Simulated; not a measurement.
## LuSb: strain and displacement

```xyz
2
Lattice="0.0000 3.0393 3.0393 3.0393 0.0000 3.0393 3.0393 3.0393 0.0000" Properties=species:S:1:pos:R:3 pbc="T T T"
Lu    0.0000    0.0000    0.0000
Sb    3.0393    3.0393    3.0393
```

Atoms are numbered in the order listed.

Structure from Materials Project entry mp-516 (possibly hypothetical), not relaxed further.

Spin–orbit coupling is left out, though it moves levels of the heavy atoms by tenths of an eV or more.

Theory: DFT, PBEsol, all-electron LAPW, scalar-relativistic.

Sampling and basis: a Γ-centred 12×12×12 k mesh, Fermi–Dirac smearing of 0.03 eV, basis error target 1 meV/atom, no spin polarisation.

The unchanged cell is at -2.52 GPa, so energy changes include a term −P ΔV where the volume moves.

In a metal, stresses and small energies carry noise from the k mesh.

x, y and z are the Cartesian axes of the cell as listed; fractional coordinates follow a strain, and an engineering shear is twice the off-diagonal strain component.

Task: One change gave: energy change +12 meV/atom; stress change (xx, yy, zz, yz, xz, xy) -1.48, -1.48, -0.30, 0.00, 0.00, 0.00 GPa, compression positive. Which change was it?
A. x and y strained by +1 %, z held
B. atom 1 (Lu) moved by (0.0693, 0.0693, 0.0693) Å
C. z strained by -1 % at fixed volume

Result: A. For z strained by -1 % at fixed volume: energy change +2 meV/atom; stress change (xx, yy, zz, yz, xz, xy) -0.63, -0.63, 1.37, 0.00, 0.00, 0.00 GPa, compression positive. For atom 1 (Lu) moved by (0.0693, 0.0693, 0.0693) Å: energy change +17 meV/atom; stress change (xx, yy, zz, yz, xz, xy) 0.34, 0.34, 0.34, -0.12, -0.12, -0.12 GPa, compression positive; change of the force on Lu1 (-0.330, -0.330, -0.330) eV/Å.

Task: What force constant does this one finite step give for Lu1 along its displacement (all its periodic images move with it)?

Result: k = −ΔF·u/|u|² = 4.76 eV/Å², so the force pulls the atom back.

Run times: 4 timed runs behind this (inputs of 2 atoms) took 16 s to 2.3 min of wall time each, on one thread (processor not recorded). Launch command: `dft run input.yaml --threads 1 --pin off --max-ram 2048MiB --backend cpu --events-out ev --progress --plain --runs-dir out`. The program was a development build.
